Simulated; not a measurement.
NiO2: the effect of functional

The system is NiO2.

```xyz
3
Lattice="2.8537 0.0000 0.0000 -1.4268 2.4714 0.0000 0.0000 0.0000 4.7089" Properties=species:S:1:pos:R:3 pbc="T T T"
Ni    0.0000    0.0000    2.3544
O     0.0000    1.6476    1.3842
O     1.4268    0.8238    3.3246
```

The cell comes from a database or a generator and needn't be the stable form of this composition.

The cell isn't the ideal one: volume scaled by 1.06.

Alike in all runs:

| Quantity | Value |
| --- | --- |
| Program | unnamed code |
| Task | single point |
| Potentials or basis | all-electron LAPW, scalar-relativistic |
| Cutoff | 422 eV (chosen from the basis error) |
| Basis error allowed | 0.002 eV/atom |
| k mesh | 11 × 11 × 6 |
| Occupations | fermi-dirac, width 0.05 eV |
| Spin | collinear spin, ferromagnetic start |
| Starting moments | [1.0, 0.0, 0.0] μB |

One run gave: gap on the mesh 0.84 eV; pressure -13.9 GPa; largest force 1.16 eV/Å. Which functional did it use?
A. LDA
B. r2SCAN
C. PBEsol

C.

```tsv
functional	gap on the mesh (eV)	pressure (GPa)	largest force (eV/Å)
LDA	0.77	-19.8	1.52
PBEsol	0.84	-13.9	1.16
r2SCAN	1.32	-14.9	1.12
```

Caveats: an odd mesh through Γ misses points on the zone boundary, where band edges often lie; forces of over 1 eV/Å show positions far from the minimum, so gaps and moduli don't describe the material at rest; the starting moments weren't kept.

Runs at the PBE level aren't shown here.

Wall-clock times with 3 atoms in the input: LDA single point, 30 s; PBEsol single point, 31 s; r2SCAN single point, 46 s. They ran on 4 threads of Intel Xeon at 2.7 GHz. Launch command: `dft run input.yaml --threads 4 --pin off --max-ram 12288MiB --backend cpu --events-out ev --progress --plain --runs-dir out`. Each time covers all that its run computed. The hosts were shared, so the times are rough. The program was a development build.
